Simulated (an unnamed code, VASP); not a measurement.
Given: the input of a run of VASP 6.6.1 on CdO.

Contents of INCAR:

```
SYSTEM = CdO
PREC = Accurate
ENCUT = 520
EDIFF = 1E-7
ISMEAR = -1
SIGMA = 0.05
LREAL = .FALSE.
LASPH = .TRUE.
NELM = 100
ALGO = Normal
ISIF = 2
LWAVE = .FALSE.
LCHARG = .FALSE.
GGA = PE
NBANDS = 26
```

The input KPOINTS:

```
regular mesh
0
G
  8 8 5
  0 0 0
```

File POSCAR:

```
CdO
1.0
    3.7153616703      0.0000000000      0.0000000000
   -1.8576808352      3.2175975907      0.0000000000
    0.0000000000      0.0000000000      5.8408460477
Cd O
2 2
Direct
    0.3333333333      0.6666666667      0.9986615200
    0.6666666667      0.3333333333      0.4986615200
    0.3333333333      0.6666666667      0.3862384800
    0.6666666667      0.3333333333      0.8862384800
```

Potentials or basis: VASP PAW PBE potentials, release 64 (Cd, O).

Command:

```sh
$ cat potpaw_PBE.64/Cd/POTCAR potpaw_PBE.64/O/POTCAR > POTCAR
$ mpirun -np 1 vasp_std > vasp.out
```

Task: Set up the same calculation for the unnamed code. Potentials there: unnamed-code PAW.

Result: As run (the cutoff follows the program's own potentials):

input.yaml

```yaml
crystal:
  lattice:
    - [3.7153616703, 0.0, 0.0]
    - [-1.8576808352, 3.2175975907, 0.0]
    - [0.0, 0.0, 5.8408460477]
  atoms:
    - { symbol: Cd, position: [0.3333333333, 0.6666666667, 0.99866152] }
    - { symbol: Cd, position: [0.6666666667, 0.3333333333, 0.49866152] }
    - { symbol: O, position: [0.3333333333, 0.6666666667, 0.38623848] }
    - { symbol: O, position: [0.6666666667, 0.3333333333, 0.88623848] }
hamiltonian:
  xc: pbe
  pseudopotentials: { kind: paw }
kpoints:
  mp_grid: { grid: [8, 8, 5] }
scf:
  occupations: { method: fermi_dirac, width: 0.05 }
output:
  forces: true
  stress: true
  eigenvalues: true
```

Potentials or basis: unnamed-code PAW.

The run is started by

```sh
$ dft run input.yaml --threads 1 --pin off --max-ram 3584MiB --backend cpu --events-out ev --progress --plain --runs-dir out
```

Both were run:

|  | VASP | unnamed code | unnamed code less VASP |
| --- | --- | --- | --- |
| gap on the k mesh at the Fermi level (eV) | none | none | - |
| pressure (GPa) | -1.9 | -2.8 | -0.94 |
| largest component of the traceless stress (GPa) | 0.19 | 0.23 | +0.040 |
| rms of the force components (eV/Å) | 0.007 | 0.008 | +0.0012 |

Atom by atom the forces differ by 0.001 eV/Å (rms over components). A gap of «none» marks a metal or a gap that the smearing closes. The two sets of potentials don't hold the same shells in valence.

Caveats: the pressure holds a Pulay correction of +0.4 GPa for the finite cutoff (unnamed code).

Run times:

- unnamed code: 3.1 s of wall time on 1 thread of an Intel Xeon at 2.3 GHz, started by `dft run input.yaml --threads 1 --pin off --max-ram 3584MiB --backend cpu --events-out ev --progress --plain --runs-dir out`.

Each time is that of a single run on a shared host, so it is rough. A time includes anything else that the run computed. The unnamed code was a development build.
